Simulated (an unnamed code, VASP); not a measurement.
# B26P27 (V_B) in two plane-wave programs

Wanted: the spread between two codes on one cell, functional and k mesh. Of the first pair: The structure shown is the start of the unnamed-code relaxation below; VASP solves that cell, so the two are compared at the walk's first step.

Calculated with the unnamed code; plane waves, with VASP 6.6.1 beside it; r2SCAN.

### 1. Set-up

The cell holds 53 atoms: 26 B and 27 P. Its edges and angles: a = 9.623 Å, b = 9.623 Å, c = 9.623 Å, α = 60.0°, β = 60.0°, γ = 60.0°. It derives from BP (BP (F-43m)). Nearest the centre at fractional (0.667, 0.333, 0.667): P38 at 1.92 Å, P46 at 1.92 Å, P40 at 1.96 Å, P37 at 1.99 Å, B19 at 3.16 Å, B18 at 3.17 Å, B23 at 3.18 Å, B5 at 3.18 Å. The cell carries charge +1.

### 2. The unnamed code: relaxation, r2SCAN

The unnamed code runs on its PAW soft_1 files.

The two programs are compared at the cell with which this relaxation starts, whose forces are those of its first step.

The input, input.yaml:

```yaml
crystal:
  lattice:
    - [0.0, 6.80455623, 6.80455623]
    - [6.80455623, 0.0, 6.80455623]
    - [6.80455623, 6.80455623, 0.0]
  atoms:
    - { symbol: B, position: [0.0, 0.0, 0.0] }
    - { symbol: P, position: [0.25, 0.25, 0.25] }
    - { symbol: B, position: [0.0, 0.0, 0.33333333] }
    - { symbol: P, position: [0.25, 0.25, 0.58333333] }
    - { symbol: B, position: [0.0, 0.0, 0.66666667] }
    - { symbol: P, position: [0.25, 0.25, 0.91666667] }
    - { symbol: B, position: [0.0, 0.33333333, 0.0] }
    - { symbol: P, position: [0.25, 0.58333333, 0.25] }
    - { symbol: B, position: [0.0, 0.33333333, 0.33333333] }
    - { symbol: P, position: [0.25, 0.58333333, 0.58333333] }
    - { symbol: B, position: [0.0, 0.33333333, 0.66666667] }
    - { symbol: P, position: [0.25, 0.58333333, 0.91666667] }
    - { symbol: B, position: [0.0, 0.66666667, 0.0] }
    - { symbol: P, position: [0.25, 0.91666667, 0.25] }
    - { symbol: B, position: [0.0, 0.66666667, 0.33333333] }
    - { symbol: P, position: [0.25, 0.91666667, 0.58333333] }
    - { symbol: B, position: [0.0, 0.66666667, 0.66666667] }
    - { symbol: P, position: [0.25, 0.91666667, 0.91666667] }
    - { symbol: B, position: [0.33333333, 0.0, 0.0] }
    - { symbol: P, position: [0.58333333, 0.25, 0.25] }
    - { symbol: B, position: [0.33333333, 0.0, 0.33333333] }
    - { symbol: P, position: [0.58333333, 0.25, 0.58333333] }
    - { symbol: B, position: [0.33333333, 0.0, 0.66666667] }
    - { symbol: P, position: [0.58333333, 0.25, 0.91666667] }
    - { symbol: B, position: [0.33333333, 0.33333333, 0.0] }
    - { symbol: P, position: [0.58333333, 0.58333333, 0.25] }
    - { symbol: B, position: [0.33333333, 0.33333333, 0.33333333] }
    - { symbol: P, position: [0.58333333, 0.58333333, 0.58333333] }
    - { symbol: B, position: [0.33333333, 0.33333333, 0.66666667] }
    - { symbol: P, position: [0.58333333, 0.58333333, 0.91666667] }
    - { symbol: B, position: [0.33333333, 0.66666667, 0.0] }
    - { symbol: P, position: [0.58333333, 0.91666667, 0.25] }
    - { symbol: B, position: [0.33333333, 0.66666667, 0.33333333] }
    - { symbol: P, position: [0.58333333, 0.91666667, 0.58333333] }
    - { symbol: B, position: [0.33333333, 0.66666667, 0.66666667] }
    - { symbol: P, position: [0.58333333, 0.91666667, 0.91666667] }
    - { symbol: B, position: [0.66666667, 0.0, 0.0] }
    - { symbol: P, position: [0.91666667, 0.25, 0.25] }
    - { symbol: B, position: [0.66666667, 0.0, 0.33333333] }
    - { symbol: P, position: [0.91666667, 0.25, 0.58333333] }
    - { symbol: B, position: [0.66666667, 0.0, 0.66666667] }
    - { symbol: P, position: [0.91666667, 0.25, 0.91666667] }
    - { symbol: B, position: [0.66666667, 0.33333333, 0.0] }
    - { symbol: P, position: [0.91666667, 0.58333333, 0.25] }
    - { symbol: B, position: [0.66666667, 0.33333333, 0.33333333] }
    - { symbol: P, position: [0.91666667, 0.58333333, 0.58333333] }
    - { symbol: P, position: [0.91666667, 0.58333333, 0.91666667] }
    - { symbol: B, position: [0.66666667, 0.66666667, 0.0] }
    - { symbol: P, position: [0.91666667, 0.91666667, 0.25] }
    - { symbol: B, position: [0.66666667, 0.66666667, 0.33333333] }
    - { symbol: P, position: [0.91666667, 0.91666667, 0.58333333] }
    - { symbol: B, position: [0.66666667, 0.66666667, 0.66666667] }
    - { symbol: P, position: [0.91666667, 0.91666667, 0.91666667] }
  host:
    repeats: [3, 3, 3]
    atoms:
      - { symbol: B, position: [0.0, 0.0, 0.0] }
      - { symbol: P, position: [0.75, 0.75, 0.75] }
total_charge: 1
basis:
  ecutwfc: 500
  xc_grid: 2
hamiltonian:
  xc: r2scan
  pseudopotentials: { kind: paw, paw: { folder: soft_1 } }
kpoints:
  mp_grid: { grid: [2, 2, 2], shift: [0.5, 0.5, 0.5] }
scf:
  occupations: { method: fixed }
  max_iter: 80
output:
  forces: true
  charged_corrections:
    epsilon: 9.31
    static_epsilon: 9.42
    defect_position: [0.666667, 0.333333, 0.666667]
relax:
  f_tol: 0.02
  max_steps: 80
  random_displacement: { amplitude: 0.05, seed: 2560 }
checkpoint:
  write: "../qp1.relax.run"
  compress: false
  write_wavefunctions: true
  write_every: 100000
```

Command:

```
$ dft run input.yaml --threads 4 --pin off --max-ram 7536MiB --backend cpu --events-out ev --progress --plain --runs-dir out
```

Numbers of over 12 decimals in the logs are rounded to 6 here.

The program printed:

```text
Engine: dft, aarch64-unknown-linux-gnu
Pseudopotentials: kind: paw
Pseudopotential: B, paw, valence charge 3, recommended cutoff 500 eV (meta_gga), soft_1/B.paw
Pseudopotential: P, paw, valence charge 5, recommended cutoff 500 eV (meta_gga), soft_1/P.paw
Functional definition: r2SCAN
  parameter k0 = 0.174
  parameter k1 = 0.065
  parameter a1 = 4.9479
  exchange = r2scan_x(k0 = k0, k1 = k1, a1 = a1)
  correlation = r2scan_c
Crystal: 53 atoms, lattice volume = 630.129 Å³
Basis set: ecut = 500 eV, 16049 PW (Γ), exchange–correlation on 144×144×144 points (8 copies of the dense FFT grid, shifted against one another)
Bands: 159, of which v1, the nominal top of the filled ones, is band 106 counted from 1 (105 counted from 0)
Symmetry: 1 space group operations
k-points: 4 of 8 (time reversal used)
Non-local potential: B, projectors of the file, l = 0: 2, l = 1: 2, l = 2: 1
Non-local potential: P, projectors of the file, l = 0: 2, l = 1: 2, l = 2: 1
PAW form: soft (Blöchl's): semilocal exchange-correlation on the pseudo side does not see the compensation charge
PAW frozen core: B, regenerated for the run's functional (the file was generated under x = pbe(κ = 0.804, μ = 0.219515), c = pbe(β = 0.066725))
PAW frozen core: P, regenerated for the run's functional (the file was generated under x = pbe(κ = 0.804, μ = 0.219515), c = pbe(β = 0.066725))
PAW one-centre angular grid: B, 302 points (default); XC on 223 of its mesh's 2233 points in the sphere
PAW one-centre angular grid: P, 302 points (default); XC on 160 Gauss nodes
Initial density: superposition of atomic densities (chi_scale 0.1, normalization cell, long waves kept (reshape's long-wave potential 0.02 eV rms))
Initial wavefunctions: pseudopotential atomic-orbital guess
Functional: x = r2scan, c = r2scan; τ floored in thin density (d = 2e-4 eV/Å³)
SCF iter   1: F=—  HF=-24608.917698 eV  |F-HF|=—  |Δ(HF+E_count)|=         —  Δρ=8.55e-2  dr2=5.36e1  dr2_τ=5.51e0  ethr=3.10e-3  ⟨swp⟩=5.0  Hψ=2293  notcnv=0  defer=196
preconditioner: auto → Resta (q_TF=auto, 2.275 Å⁻¹)  ε∞=4.5  [insulator: Δε(μ)=0.199 eV  Ē_g=11.543 eV  n_scr=136 (ndim 8)  ℏωp=21.5 eV  f_vac=0.000  ε∞_Penn≈4.5]
SCF iter   2: F=—  HF=-24598.697297 eV  |F-HF|=—  |Δ(HF+E_count)|=    1.02e1  Δρ=4.14e-2  dr2=1.05e1  dr2_τ=2.48e-1  ethr=3.10e-3  ⟨swp⟩=3.0  Hψ=1107  notcnv=0  defer=204
SCF iter   3: F=—  HF=-24597.690756 eV  |F-HF|=—  |Δ(HF+E_count)|=    1.01e0  Δρ=9.32e-3  dr2=5.72e-1  dr2_τ=1.64e-2  ethr=3.10e-3  ⟨swp⟩=3.0  Hψ=1099  notcnv=0  defer=204
SCF iter   4: F=—  HF=-24597.719591 eV  |F-HF|=—  |Δ(HF+E_count)|=   2.88e-2  Δρ=1.40e-3  dr2=1.08e-2  dr2_τ=7.96e-4  ethr=2.70e-4  ⟨swp⟩=3.0  Hψ=887  notcnv=0  defer=204
SCF iter   5: F=—  HF=-24597.724302 eV  |F-HF|=—  |Δ(HF+E_count)|=   4.71e-3  Δρ=3.64e-4  dr2=1.43e-3  dr2_τ=6.44e-5  ethr=5.10e-6  ⟨swp⟩=4.0  Hψ=1170  notcnv=0  defer=204
SCF iter   6: F=—  HF=-24597.724155 eV  |F-HF|=—  |Δ(HF+E_count)|=   1.48e-4  Δρ=1.12e-4  dr2=1.61e-4  dr2_τ=5.06e-6  ethr=6.75e-7  ⟨swp⟩=2.0  Hψ=789  notcnv=0  defer=204
SCF iter   7: F=-24597.724147 eV  HF=-24597.724147 eV  |F-HF|=2.72e-7  |Δ(HF+E_count)|=   7.43e-6  Δρ=2.49e-5  dr2=3.72e-6  dr2_τ=2.47e-7  ethr=4.72e-9  ⟨swp⟩=3.8  Hψ=2463  notcnv=0
SCF 1 converged in 7 iterations: F = -24597.724147 eV  dr2 = 3.72e-6
  greatest PAW one-centre occupation: 0.781 electrons in one spin orbital (limit 2), on the P atom at site 21 (counted from 0), in its partial waves of l = 0
relax step   1: F+E_penalty+E_count = -24597.72414679 eV  Δ(F+E_penalty+E_count) = +0.000e0 eV  max|allowed force component| = 1.726e0 eV/Å  Δτ_max = 0.0000 Å  (7 SCF iters, dr2 threshold 1.00e-5 eV, accepted)
Initial density: handed on by an earlier stage of this run
Initial wavefunctions: those handed on with the density
iter 1 solved again at ethr=1.26e-4 eV; its pass at ethr=3.10e-3 eV (dr2=2.68e-1 eV) is discarded
SCF iter   1: F=—  HF=-24598.816611 eV  |F-HF|=—  |Δ(HF+E_count)|=         —  Δρ=6.80e-3  dr2=2.72e-1  dr2_τ=1.35e-1  ethr=1.26e-4  ⟨swp⟩=2.0  Hψ=2473  notcnv=0  defer=204
preconditioner: auto → Resta (q_TF=auto, 2.275 Å⁻¹)  ε∞=4.6  [insulator: Δε(μ)=0.260 eV  Ē_g=11.285 eV  n_scr=136 (ndim 8)  ℏωp=21.5 eV  f_vac=0.000  ε∞_Penn≈4.6]
SCF iter   2: F=—  HF=-24598.921608 eV  |F-HF|=—  |Δ(HF+E_count)|=   1.05e-1  Δρ=3.75e-3  dr2=6.66e-2  dr2_τ=7.03e-4  ethr=1.26e-4  ⟨swp⟩=3.0  Hψ=861  notcnv=0  defer=204
SCF iter   3: F=—  HF=-24598.920855 eV  |F-HF|=—  |Δ(HF+E_count)|=   7.53e-4  Δρ=5.71e-4  dr2=1.93e-3  dr2_τ=9.90e-5  ethr=3.14e-5  ⟨swp⟩=4.0  Hψ=1057  notcnv=0  defer=204
SCF iter   4: F=—  HF=-24598.921155 eV  |F-HF|=—  |Δ(HF+E_count)|=   3.00e-4  Δρ=1.53e-4  dr2=1.62e-4  dr2_τ=5.52e-6  ethr=9.12e-7  ⟨swp⟩=3.2  Hψ=1066  notcnv=0  defer=204
[...]
k-point 2: bands = [... 102 lower, 7.6877, 7.8541, 8.2221, 8.5085, 9.4072, 9.5618, 10.9054, 11.7073, ... 49 higher]
  k-point 3: bands = [... 102 lower, 7.6875, 7.8542, 8.2214, 8.5087, 9.4072, 9.5618, 10.9054, 11.7079, ... 49 higher]
--- Relaxed structure (7 steps of the walk, 6 accepted, 0 SCFs on fresh bases) ---
  F+E_penalty+E_count = -24599.27543210 eV   max|allowed force component| = 1.665e-2 eV/Å
  atoms:
    - { symbol: B, position: [0.000355894, -0.000213831, 0.000714587] }
    - { symbol: P, position: [0.251374, 0.248823, 0.251676] }
    - { symbol: B, position: [0.000470363, -0.000364636, 0.334066] }
    - { symbol: P, position: [0.250833, 0.248968, 0.583330] }
    - { symbol: B, position: [-0.00207613, 9.666591886417324e-5, 0.668494] }
    - { symbol: P, position: [0.250264, 0.249123, 0.917740] }
    - { symbol: B, position: [0.000421316, 0.333187, 0.000735389] }
    - { symbol: P, position: [0.250227, 0.583636, 0.250568] }
    - { symbol: B, position: [-0.00202501, 0.334047, 0.334504] }
    - { symbol: P, position: [0.250275, 0.583319, 0.583483] }
    - { symbol: B, position: [-0.0017631, 0.334071, 0.668503] }
    - { symbol: P, position: [0.250221, 0.583397, 0.917851] }
    - { symbol: B, position: [0.000374478, 0.666350, 0.000700174] }
    - { symbol: P, position: [0.250327, 0.916185, 0.250653] }
    - { symbol: B, position: [0.000390309, 0.666330, 0.334153] }
    - { symbol: P, position: [0.251297, 0.917314, 0.583200] }
    - { symbol: B, position: [0.000423384, 0.666353, 0.667571] }
    - { symbol: P, position: [0.250189, 0.916189, 0.918064] }
    - { symbol: B, position: [0.333692, -0.000324843, 0.000813737] }
    - { symbol: P, position: [0.583062, 0.248943, 0.251105] }
    - { symbol: B, position: [0.333615, -0.000455968, 0.333968] }
    - { symbol: P, position: [0.578985, 0.244940, 0.579362] }
    - { symbol: B, position: [0.333578, -0.000443133, 0.667884] }
    - { symbol: P, position: [0.581104, 0.247107, 0.926343] }
    - { symbol: B, position: [0.334159, 0.334065, -0.00169556] }
    - { symbol: P, position: [0.583173, 0.583404, 0.250591] }
    - { symbol: B, position: [0.333638, 0.333468, 0.333949] }
    - { symbol: P, position: [0.581230, 0.591724, 0.581474] }
    - { symbol: B, position: [0.333375, 0.333961, 0.668378] }
    - { symbol: P, position: [0.583320, 0.583483, 0.917833] }
    - { symbol: B, position: [0.333844, 0.666340, 0.000699302] }
    - { symbol: P, position: [0.582828, 0.917263, 0.251724] }
    - { symbol: B, position: [0.333738, 0.666400, 0.334049] }
    - { symbol: P, position: [0.582960, 0.916812, 0.583339] }
    - { symbol: B, position: [0.334161, 0.663881, 0.668466] }
    - { symbol: P, position: [0.583128, 0.916230, 0.917827] }
    - { symbol: B, position: [0.668126, 0.000118712, -0.0016734] }
    - { symbol: P, position: [0.917424, 0.249076, 0.250586] }
    - { symbol: B, position: [0.667525, -0.000435066, 0.333943] }
    - { symbol: P, position: [0.925909, 0.247030, 0.581519] }
    - { symbol: B, position: [0.668032, -0.000686402, 0.668380] }
    - { symbol: P, position: [0.917485, 0.249223, 0.917899] }
    - { symbol: B, position: [0.668148, 0.334125, -0.00144792] }
    - { symbol: P, position: [0.917554, 0.583379, 0.250539] }
    - { symbol: B, position: [0.668040, 0.333986, 0.333700] }
    - { symbol: P, position: [0.917590, 0.583417, 0.583627] }
    - { symbol: P, position: [0.917166, 0.583061, 0.917444] }
    - { symbol: B, position: [0.667257, 0.666375, 0.000733254] }
    - { symbol: P, position: [0.917692, 0.916232, 0.250537] }
    - { symbol: B, position: [0.668171, 0.663890, 0.334484] }
    - { symbol: P, position: [0.917453, 0.916188, 0.583505] }
    - { symbol: B, position: [0.668173, 0.664187, 0.668469] }
    - { symbol: P, position: [0.917451, 0.916219, 0.917806] }
```

Wall time 2.9 min (4 threads of Arm Neoverse V1, shared host); peak memory 2.9 GiB.

The column dr2 measures how far the density is from self-consistency, as an energy; F and HF (Harris–Foulkes) agree once it is small.

(Part 1 of 2 ends here.)

[Lines on the potential files, build, host, timing and source positions are cut from VASP's logs without a mark.]

[Logs are printed without paths, hosts, clocks, repeated set-up lines and the standing remarks that a program may print on its own settings, such as how far it seeks lower states.]

[Hosts, paths, dates, database ids (printed as entryN), source tags and the programs' standing remarks are cut or masked in the printed files.]

[VASP runs that did not converge can be left out without a line of their own.]
